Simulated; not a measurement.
Input and command of a plane-wave DFT calculation:

```yaml
crystal:
  lattice:
    - [-1.8544141733, 1.8544141733, 3.4699438038]
    - [1.8544141733, -1.8544141733, 3.4699438038]
    - [1.8544141733, 1.8544141733, -3.4699438038]
  atoms:
    - { symbol: B, position: [0.75, 0.25, 0.5] }
    - { symbol: As, position: [0.0, 0.0, 0.0] }
    - { symbol: O, position: [0.4153351922, 0.3564538517, 0.5025480891] }
    - { symbol: O, position: [0.6435461483, 0.1460942374, 0.0588813405] }
    - { symbol: O, position: [0.8539057626, 0.9127871032, 0.4974519109] }
    - { symbol: O, position: [0.0872128968, 0.5846648078, 0.9411186595] }
basis:
  ecutwfc: 500
kpoints:
  mp_grid: { grid: [8, 8, 8] }
hamiltonian:
  xc: r2scan
scf:
  occupations: { method: gaussian, width: 0.02 }
output:
  forces: true
  stress: true
  eigenvalues: true
relax:
  adjacent_minimum: "off"
  f_tol: 0.008
  max_steps: 50
  cell: { stress_tol: 0.08, p_target: 50.0 }
```

```bash
dft run input.yaml --threads 1 --pin off --max-ram 2560MiB --backend cpu --events-out ev --progress --plain --runs-dir out
```

Processor: Arm Neoverse V1, 1 thread, on a host shared with other jobs.

Question: How long does it run, and how much memory does it take?

Answer: About 2.8 min on 1 thread of Arm Neoverse V1, on a shared host, peak memory 0.61 GiB. It solves 27 bands at 78 k points (the mesh reduced by symmetry) with about 1153 plane waves (on the last cell), in 37 SCF iterations over 7 ionic steps.
